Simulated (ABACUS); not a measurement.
# InAs (P6_3mc) in ABACUS: settings compared

The runs below take InAs through single point, with r2SCAN, PBEsol.

Program: ABACUS 3.10.1. These are calculated values, not measurements. Logs are shortened: lines on timing, memory, paths and dates and some standing lists are left out, and cuts for length are marked.

### 1 Starting point

It takes space group P6_3mc (No. 186, hexagonal). Conventional cell: a = 4.311 Å, b = 4.311 Å, c = 7.089 Å, α = 90.00°, β = 90.00°, γ = 120.00°. In (site symmetry 3m) has 4 As at 2.64 to 2.65 Å as nearest neighbours. As (site symmetry 3m) is surrounded by 4 In at 2.64 to 2.65 Å.

Measurements of this composition are mostly on another form, of space group No. 216.

### 2 Single point, r2SCAN

INPUT reads:

```
INPUT_PARAMETERS
suffix              InAs
calculation         scf
basis_type          pw
pseudo_dir          ./
symmetry            1
dft_functional      MGGA_X_R2SCAN+MGGA_C_R2SCAN
ecutwfc             97
pseudo_rcut         7
nspin               1
nbands              28
ks_solver           dav
smearing_method     fd
smearing_sigma      0.00367493
scf_thr             1e-08
scf_nmax            100
mixing_type         broyden
mixing_beta         0.7
cal_force           1
cal_stress          1
mixing_tau          1
out_chg             1
kpar                4
```

STRU reads:

```
ATOMIC_SPECIES
In 114.8180 In_ONCV_PBE-1.2.upf
As 74.9216 As_ONCV_PBE-1.2.upf

LATTICE_CONSTANT
1.8897261246

LATTICE_VECTORS
4.3113997005 0.0000000000 0.0000000000
-2.1556998503 3.7337816665 0.0000000000
0.0000000000 0.0000000000 7.0887855800

ATOMIC_POSITIONS
Cartesian

In
0.0
2
-0.0000000002 2.4891877778 0.0041691984 1 1 1
2.1556998504 1.2445938887 3.5485619884 1 1 1

As
0.0
2
-0.0000000002 2.4891877778 2.6576697869 1 1 1
2.1556998504 1.2445938887 6.2020625769 1 1 1
```

KPT reads:

```
K_POINTS
0
Gamma
4 4 3 0 0 0
```

Potentials or basis: SG15 ONCV 1.2 PBE, plane waves.

Started as:

```console
$ OMP_NUM_THREADS=1 mpirun -np 4 abacus > log
```

running log:

```text
ABACUS v3.10.1

               Atomic-orbital Based Ab-initio Computation at UStc

 ------------------------------------------------------------------------------------

 READING GENERAL INFORMATION
                           global_out_dir = OUT.InAs/
                           global_in_card = INPUT
                               pseudo_dir = ./
                              orbital_dir =
                                    DSIZE = 4
                                    GSIZE = 1

 READING UNITCELL INFORMATION
                                    ntype = 2
                  lattice constant (Bohr) = 1.88973
              lattice constant (Angstrom) = 1

 READING ATOM TYPE 1
                               atom label = In
                      L=0, number of zeta = 1
                      L=1, number of zeta = 1
                      L=2, number of zeta = 1
             number of atom for this type = 2

 READING ATOM TYPE 2
                               atom label = As
                      L=0, number of zeta = 1
                      L=1, number of zeta = 1
                      L=2, number of zeta = 1
             number of atom for this type = 2

                        TOTAL ATOM NUMBER = 4
CARTESIAN COORDINATES ( UNIT =       1.889726124600 Bohr ).
    atom                   x                   y                   z     mag                  vx                  vy                  vz
tauc_In1           -0.0000000002        2.4891877778        0.0041691984  0.0000        0.0000000000        0.0000000000        0.0000000000
tauc_In2            2.1556998504        1.2445938887        3.5485619884  0.0000        0.0000000000        0.0000000000        0.0000000000
tauc_As1           -0.0000000002        2.4891877778        2.6576697869  0.0000        0.0000000000        0.0000000000        0.0000000000
tauc_As2            2.1556998504        1.2445938887        6.2020625769  0.0000        0.0000000000        0.0000000000        0.0000000000

                          Volume (Bohr^3) = 770.08
                             Volume (A^3) = 114.114

 Lattice vectors: (Cartesian coordinate: in unit of a_0)
              +4.3114                  +0                  +0
              -2.1557            +3.73378                  +0
                   +0                  +0            +7.08879
 Reciprocal vectors: (Cartesian coordinate: in unit of 2 pi/a_0)
            +0.231943           +0.133912                  -0
                   -0           +0.267825                  -0
                   +0                  -0           +0.141068
 The esolver type has been set to : ksdft_pw

                PAO radial cut off (Bohr) = 7

 Read in pseudopotential file is In_ONCV_PBE-1.2.upf
                     pseudopotential type = NC
          exchange-correlation functional = PBE
                 nonlocal core correction = 0
                        valence electrons = 13
                                     lmax = 2
                           number of zeta = 0
                     number of projectors = 6
                           L of projector = 0
                           L of projector = 0
                           L of projector = 1
                           L of projector = 1
                           L of projector = 2
                           L of projector = 2
 XC functional updated to : MGGA_X_R2SCAN+MGGA_C_R2SCAN
          exchange-correlation functional = MGGA_X_R2SCAN+MGGA_C_R2SCAN
                PAO radial cut off (Bohr) = 7

 Read in pseudopotential file is As_ONCV_PBE-1.2.upf
                     pseudopotential type = NC
          exchange-correlation functional = PBE
                 nonlocal core correction = 0
                        valence electrons = 5
                                     lmax = 2
                           number of zeta = 0
                     number of projectors = 6
                           L of projector = 0
                           L of projector = 0
                           L of projector = 1
                           L of projector = 1
                           L of projector = 2
                           L of projector = 2
 XC functional updated to : MGGA_X_R2SCAN+MGGA_C_R2SCAN
          exchange-correlation functional = MGGA_X_R2SCAN+MGGA_C_R2SCAN
     initial pseudo atomic orbital number = 0

 SETUP THE ELECTRONS NUMBER
            electron number of element In = 13
      total electron number of element In = 26
            electron number of element As = 5
      total electron number of element As = 10
            AUTOSET number of electrons:  = 36
                           occupied bands = 18
                                   NBANDS = 28
                                   NLOCAL = 36

%%%%%%%%%%%%%%%%%%%%%%%%%%%%%%%%%%%%%%%%%%%%%%%%%%%%%%%%%%%%%%%%%%%%%%%%%%%%%%%%%%%%%%%%%%%%%%%%%%%%%%%%%%
 Warning: the number of valence electrons in pseudopotential > 3 for In: [Kr] 4d10 5s2 5p1
 Pseudopotentials with additional electrons can yield (more) accurate outcomes, but may be less efficient.
 If you're confident that your chosen pseudopotential is appropriate, you can safely ignore this warning.
[... 79 lines left out ...]
                                   nkstot = 48
                       right hand lattice = 1
(for reciprocal lattice: )
                             BRAVAIS TYPE = 4
                     BRAVAIS LATTICE NAME = 04. Hexagonal cell
                                    ibrav = 4
                       right hand lattice = 1
(for k-lattice: )
                             BRAVAIS TYPE = 4
                     BRAVAIS LATTICE NAME = 04. Hexagonal cell
                                    ibrav = 4
                       right hand lattice = 1
                        ROTATION MATRICES = 24
                               nkstot_ibz = 8
K-POINTS REDUCTION ACCORDING TO SYMMETRY
     IBZ    DIRECT_X    DIRECT_Y    DIRECT_Z  WEIGHT  ibz2bz
       1  0.00000000  0.00000000  0.00000000  0.0208       0
       2 -0.25000000  0.25000000  0.00000000  0.1250       1
       3  0.50000000  0.50000000  0.00000000  0.0625       2
       4  0.50000000  0.25000000  0.00000000  0.1250       5
       5  0.00000000  0.00000000  0.33333333  0.0417      16
       6 -0.25000000  0.25000000  0.33333333  0.2500      17
       7  0.50000000  0.50000000  0.33333333  0.1250      18
       8  0.50000000  0.25000000  0.33333333  0.2500      21

                               nkstot now = 8
[... K-POINTS DIRECT COORDINATES: 8 rows ...]

           k-point number in this process = 2
       minimum distributed K point number = 2
[... stars of the k points ...]

[... K-POINTS CARTESIAN COORDINATES: 2 rows ...]

[... K-POINTS DIRECT COORDINATES: 2 rows ...]

 SETUP PLANE WAVES FOR WAVE FUNCTIONS
     energy cutoff for wavefunc (unit:Ry) = 97
              fft grid for wave functions = [ 54, 54, 90 ]
                    number of plane waves = 13225
                         number of sticks = 463

 PARALLEL PW FOR WAVE FUNCTIONS
     PROC   COLUMNS(POT)             PW
        1            463          13225
 --------------- sum -------------------
        1            463          13225

 SETUP NONLOCAL PSEUDOPOTENTIALS IN PLANE WAVE BASIS
 In non-local projectors:
 projector 1 L=0
 projector 2 L=0
 projector 3 L=1
 projector 4 L=1
 projector 5 L=2
 projector 6 L=2
 As non-local projectors:
 projector 1 L=0
 projector 2 L=0
 projector 3 L=1
 projector 4 L=1
 projector 5 L=2
 projector 6 L=2
      TOTAL NUMBER OF NONLOCAL PROJECTORS = 72

 Init Non-Local PseudoPotential table :
 Init Non-Local-Pseudopotential done.

                                     npwx = 12419

 -------------------------------------------
 SELF-CONSISTENT
 -------------------------------------------
                                 init_chg = atomic

 PW ALGORITHM --------------- ION=   1  ELEC=   1--------------------------------

 Notice: Threshold on eigenvalues was too large.
 hsover_error=0.36 > DRHO=0.19993
 Origin diag ethr = 0.01
 New diag ethr = 0.00055536

 Density error is 0.192728855226
                          Error Threshold = 0.000555360049036
----------------------------------------------------------
     Energy           Rydberg                 eV
----------------------------------------------------------
 E_KohnSham     -232.8629291204      -3168.2626890073
 E_Harris       -234.2156384396      -3186.6672434858
 E_Fermi        0.4585449093         6.2388235551
----------------------------------------------------------
[... 63 lines left out ...]
 Density error is 6.49404079266e-09
                          Error Threshold = 1.08901014556e-09
----------------------------------------------------------
     Energy           Rydberg                 eV
----------------------------------------------------------
 E_KohnSham     -233.0164813818      -3170.3518747041
 E_KS(sigma->0) -233.0163495788      -3170.3500814319
 E_Harris       -233.0164145482      -3170.3509653858
 E_band         -9.2047091069        -125.2364922863
 E_one_elec     -92.5022033831       -1258.5570435651
 E_Hartree      64.1254404521        872.4713769079
 E_xc           -32.7142703317       -445.1004824238
 E_Ewald        -171.9251845130      -2339.1621390786
 E_entropy(-TS) -0.0002636061        -0.0035865443
 E_descf        0.0000000000         0.0000000000
 E_exx          0.0000000000         0.0000000000
 E_Fermi        0.4910059958         6.6804792949
----------------------------------------------------------

 charge density convergence is achieved
 final etot is -3170.3518747 eV
 EFERMI = 6.6804792949 eV

 STATE ENERGY(eV) AND OCCUPATIONS    NSPIN == 1
 1/2 kpoint (Cartesian) = 0.0000 0.0000 0.0000 (12419 pws)
       1       -7.80586      0.0416667
       2       -7.63781      0.0416667
       3       -7.63102      0.0416667
       4       -7.63102      0.0416667
       5       -7.60825      0.0416667
       6       -7.60825      0.0416667
[... 20 lines left out ...]
      27        14.6610    2.00216e-71
      28        14.9458    6.72996e-74

 2/2 kpoint (Cartesian) = -0.057986 0.033478 0.0000 (12408 pws)
       1       -7.83857       0.250000
       2       -7.72635       0.250000
       3       -7.61786       0.250000
       4       -7.61154       0.250000
       5       -7.58148       0.250000
       6       -7.58083       0.250000
[... 20 lines left out ...]
      27        13.9352    2.42072e-64
      28        14.9615    2.94771e-73

------------------------------------------------------------------------------------------
 TOTAL-FORCE (eV/Angstrom)
------------------------------------------------------------------------------------------
                       In1         0.0000000000         0.0000000000         0.0475671021
                       In2         0.0000000000         0.0000000000         0.0475671021
                       As1         0.0000000000         0.0000000000        -0.0475671021
                       As2         0.0000000000         0.0000000000        -0.0475671021
------------------------------------------------------------------------------------------

----------------------------------------------------------------
 TOTAL-STRESS (KBAR)
----------------------------------------------------------------
         0.2437101543         0.0000000000         0.0000000000
         0.0000000000         0.2437101543         0.0000000000
         0.0000000000        -0.0000000000        -4.6940365875
----------------------------------------------------------------
 TOTAL-PRESSURE: -1.402205 KBAR

 --------------------------------------------
 !FINAL_ETOT_IS -3170.3518747040666312 eV
 --------------------------------------------
```

Run time: 50 s. Hardware: 4 MPI ranks of Intel Xeon Platinum 8488C (Sapphire Rapids), shared host; peak memory 0.92 GiB.

What came out:

```yaml
Free_energy: -3170.3519 eV
Pressure: -0.1 GPa
Largest_force: 0.048 eV/Å
Band_gap_on_the_k_mesh: none (metal or under the smearing width)
```

Forces in eV/Å, atoms in the order of the input:
```
In   0.000  0.000  0.048
In   0.000  0.000  0.048
As   0.000  0.000 -0.048
As   0.000  0.000 -0.048
```

Caveat: the k mesh is coarse (spacing up to 0.42 Å⁻¹), so the values aren't converged; the potentials were made for another functional, which shifts forces and pressure; this crystal is a semiconductor, whose small gap the functional closes, so the metal is an error of the method.

### 3 Single point, PBEsol

run_abacus.py reads:

```python
"""ABACUS run from a structure file: ASE reads it, the script writes STRU, KPT and INPUT."""
import re
import subprocess
from ase.io import read
from ase.units import Bohr

atoms = read("InAs.cif")
atoms = atoms[(-atoms.numbers).argsort(kind="stable")]  # ABACUS lists atoms element by element
pseudo = {'In': 'In.upf', 'As': 'As.upf'}
orbital = {}
magmoms = None
kmesh = [6, 6, 3]
params = {
    'suffix': 'InAs',
    'calculation': 'scf',
    'basis_type': 'pw',
    'pseudo_dir': './',
    'symmetry': 1,
    'dft_functional': 'pbesol',
    'ecutwfc': 84,
    'pseudo_rcut': 7,
    'nspin': 1,
    'nbands': 40,
    'ks_solver': 'dav',
    'smearing_method': 'fd',
    'smearing_sigma': 0.00367493,
    'scf_thr': 1e-08,
    'scf_nmax': 100,
    'mixing_type': 'broyden',
    'mixing_beta': 0.7,
    'cal_force': 1,
    'cal_stress': 1,
    'out_chg': 1,
    'kpar': 4,
}

symbols = atoms.get_chemical_symbols()
elements = list(dict.fromkeys(symbols))
lines = ["ATOMIC_SPECIES"] + [f"{e} {atoms.get_masses()[symbols.index(e)]:.4f} {pseudo[e]}" for e in elements]
if orbital:
    lines += ["", "NUMERICAL_ORBITAL"] + [orbital[e] for e in elements]
lines += ["", "LATTICE_CONSTANT", f"{1 / Bohr:.10f}", "", "LATTICE_VECTORS"]
lines += [" ".join(f"{x:.10f}" for x in v) for v in atoms.cell]
lines += ["", "ATOMIC_POSITIONS", "Direct"]
for e in elements:
    lines += ["", e, "0.0", str(symbols.count(e))]
    for i, p in enumerate(atoms.get_scaled_positions(wrap=False)):
        if symbols[i] == e:
            mag = "" if magmoms is None else " mag " + " ".join(str(x) for x in (magmoms[i] if isinstance(magmoms[i], list) else [magmoms[i]]))
            lines.append(" ".join(f"{x:.10f}" for x in p) + " 1 1 1" + mag)
open("STRU", "w").write("\n".join(lines) + "\n")
open("KPT", "w").write("K_POINTS\n0\nGamma\n%d %d %d 0 0 0\n" % tuple(kmesh))
open("INPUT", "w").write("INPUT_PARAMETERS\n" + "".join(f"{k:<20s}{v}\n" for k, v in params.items()))

done = subprocess.run(['mpirun', '-np', '4', 'abacus'])
if done.returncode:
    raise SystemExit(done.returncode)
log = open("OUT.InAs/running_scf.log").read()
print("final energy (eV):", re.findall(r"FINAL_ETOT_IS (\S+)", log))
```

InAs.cif reads:

```cif
data_InAs
_cell_length_a 4.31139970
_cell_length_b 4.31139970
_cell_length_c 7.08878558
_cell_angle_alpha 90.00000000
_cell_angle_beta 90.00000000
_cell_angle_gamma 120.00000000
_space_group_name_H-M_alt 'P1'
_space_group_name_Hall 'P 1'
_space_group_IT_number 1
loop_
_space_group_symop_operation_xyz
'x,y,z'
loop_
_atom_site_label
_atom_site_type_symbol
_atom_site_symmetry_multiplicity
_atom_site_Wyckoff_symbol
_atom_site_fract_x
_atom_site_fract_y
_atom_site_fract_z
_atom_site_occupancy
In1 In 1 a 0.3333333333 0.6666666667 0.0005881400 1
In2 In 1 a 0.6666666667 0.3333333333 0.5005881400 1
As1 As 1 a 0.3333333333 0.6666666667 0.3749118600 1
As2 As 1 a 0.6666666667 0.3333333333 0.8749118600 1
```

Potentials or basis: PseudoDojo NC SR 0.4.1 PBEsol standard, plane waves.

Started as:

```console
$ OMP_NUM_THREADS=1 python run_abacus.py > log
```

It took 19 s on 4 MPI ranks of Intel Xeon 6975P-C (Granite Rapids), shared host; peak memory 0.84 GiB.

Results (log left out):

| Property | Result |
| --- | --- |
| Free energy | -9373.9993 eV |
| Pressure | -0.5 GPa |
| Largest force | 0.010 eV/Å |
| Band gap on the k mesh | none (metal or under the smearing width) |

Forces on the atoms (eV/Å):
```
In   0.000  0.000  0.010
In   0.000  0.000  0.010
As   0.000  0.000 -0.010
As   0.000  0.000 -0.010
```

Stress tensor (GPa, compression positive):
```
-0.47  0.00  0.00
 0.00 -0.47  0.00
 0.00  0.00 -0.55
```

Levels at points of the mesh, in eV from the Fermi level:
```csv
k point,band 25,band 26,band 27,band 28,band 29,band 30,band 31,band 32
"(0.00, 0.00, 0.00)",-1.03,-0.45,-0.11,-0.01,-0.01,0.57,3.68,3.68
"(0.50, 0.50, 0.00)",-3.41,-2.28,-1.93,-1.01,1.52,1.95,3.52,4.56
```

Caveat: this crystal is a semiconductor, whose small gap the functional closes, so the metal is an error of the method.

### 4 The reference run

An earlier run on the cell as given: functional PBEsol; potentials or basis PseudoDojo NC SR 0.4.1 PBEsol standard; cutoff 1143 eV; density cutoff 4572 eV; basis plane waves; k mesh 7 × 7 × 4; occupations fermi-dirac, width 0.05 eV; no spin polarisation.

- Pressure: -0.5 GPa
- Band gap on the k mesh: none (metal or under the smearing width)

### 5 Summary

| level | potentials or basis | k mesh | cutoff (eV) | mesh quality | gap on the mesh (eV) | pressure (GPa) | largest force (eV/Å) |
| --- | --- | --- | --- | --- | --- | --- | --- |
| r2SCAN | SG15 ONCV 1.2 PBE, plane waves | 4 × 4 × 3 | 1320 | coarse | none | -0.1 | 0.05 |
| PBEsol | PseudoDojo NC SR 0.4.1 PBEsol standard, plane waves | 6 × 6 × 3 | 1143 | not flagged | none | -0.5 | 0.01 |
| PBEsol | PseudoDojo NC SR 0.4.1 PBEsol standard, plane waves | 7 × 7 × 4 | 1143 | not flagged | none | -0.5 | - |

Alike in all rows: task single point; no spin polarisation; cell as given; smearing fermi-dirac 0.05 eV.

Caveats: some runs use coarse meshes; this crystal is a semiconductor, whose small gap the functional closes, so the metal is an error of the method; the potentials were made for another functional, which shifts forces and pressure (some runs).

Total energies depend on the potentials used, so only differences within one code and one set of settings carry meaning.
